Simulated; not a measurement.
# BaSi2: pressure against volume

One table from this session's results is given with a row withheld; the runs are named, their logs left out.

Method: DFT LDA, scalar-relativistic.

## Starting point

The structure is trigonal, space group P-3m1 (No. 164). Conventional cell: a = 4.047 Å, b = 4.047 Å, c = 5.330 Å, α = 90.00°, β = 90.00°, γ = 120.00°. Ba (site symmetry -3m) is surrounded by 6 Si at 3.28 Å. Si (site symmetry 3m) has 3 Si at 2.45 Å and 3 Ba at 3.28 Å as nearest neighbours.

Structure file:

```xyz
3
Lattice="4.0470 0.0000 0.0000 -2.0235 3.5048 0.0000 0.0000 0.0000 5.3300" Properties=species:S:1:pos:R:3 pbc="T T T"
Ba    0.0000    0.0000    0.0000
Si    0.0000    2.3365    2.3026
Si    2.0235    1.1683    3.0274
```

Atoms are numbered in the order of the input: Ba1, Si2, Si3.

The first run:

The input, input.yaml:

```yaml
crystal:
  lattice:
    - [3.9923020517, 0.0, 0.0]
    - [-1.9961510258, 3.4574349963, 0.0]
    - [0.0, 0.0, 5.2579641425]
  atoms:
    - { symbol: Ba, position: [0.0, 0.0, 0.0] }
    - { symbol: Si, position: [0.3333333333, 0.6666666667, 0.432] }
    - { symbol: Si, position: [0.6666666667, 0.3333333333, 0.568] }
kpoints:
  mp_grid: { grid: [12, 12, 8] }
  band_path:
    path:
      - [0.0, 0.0, 0.0]
      - [0.5, 0.0, 0.0]
      - [0.3333333333, 0.3333333333, 0.0]
      - [0.0, 0.0, 0.0]
      - [0.0, 0.0, 0.5]
      - [0.5, 0.0, 0.5]
      - [0.3333333333, 0.3333333333, 0.5]
      - [0.0, 0.0, 0.5]
      - [0.5, 0.0, 0.5]
    npoints: 5
scf:
  occupations: { method: fermi_dirac, width: 0.08 }
hamiltonian:
  xc: lda
  pseudopotentials: { kind: all_electron, lapw: { basis_error: 0.001 } }
output:
  forces: true
  stress: true
  eigenvalues: true
```

On the command line:

```sh
> dft run input.yaml --threads 1 --pin off --max-ram 4096MiB --backend cpu --events-out ev --progress --plain --runs-dir out
```

Steps of the session up to this table: Volume × 0.96, LAPW; Volume × 0.96, PAW; Volume × 0.96, crystal datasets; Volume × 0.99, LAPW; Volume × 0.99, PAW; Volume × 0.99, crystal datasets; Volume × 1.02, LAPW; Volume × 1.02, PAW; Volume × 1.02, crystal datasets; Volume × 1.06, LAPW; Volume × 1.06, PAW; Volume × 1.06, crystal datasets.

One table of the session follows, with a row left open; its other results are not shown here.

```
          method  volume (Å³/atom)  pressure (GPa)  largest force (eV/Å)
            LAPW            24.192           -0.38                 0.184
            LAPW            24.948           -2.11                 0.148
            LAPW            25.704           -3.57                 0.111
            LAPW            26.712           -5.13                 0.069
             PAW            24.192           -0.37                 0.186
             PAW            24.948           -2.11                 0.149
             PAW            25.704           -3.56                 0.114
             PAW            26.712           -5.12                 0.072
crystal datasets            24.192           -0.38                 0.184
crystal datasets            24.948               ?                     ?
crystal datasets            25.704           -3.57                 0.111
crystal datasets            26.712           -5.13                 0.069
```

**Question.** Estimate the row for crystal datasets, 24.948.

**Answer.** pressure (GPa): -2.12; largest force (eV/Å): 0.147. In the column «pressure (GPa)» it lies between PAW, 25.704 (-3.56) and LAPW, 24.948 (-2.11).

Caveats from the session: Warnings in the runs' records: gradients without spin orbit, crystal datasets made.

Time and hardware: 12 timed runs behind this (inputs of 3 atoms) needed 9.8 to 57 s of wall time each (median 18 s), on one thread of Arm Neoverse V1. The hosts were shared, so the times are rough. The program was a development build.
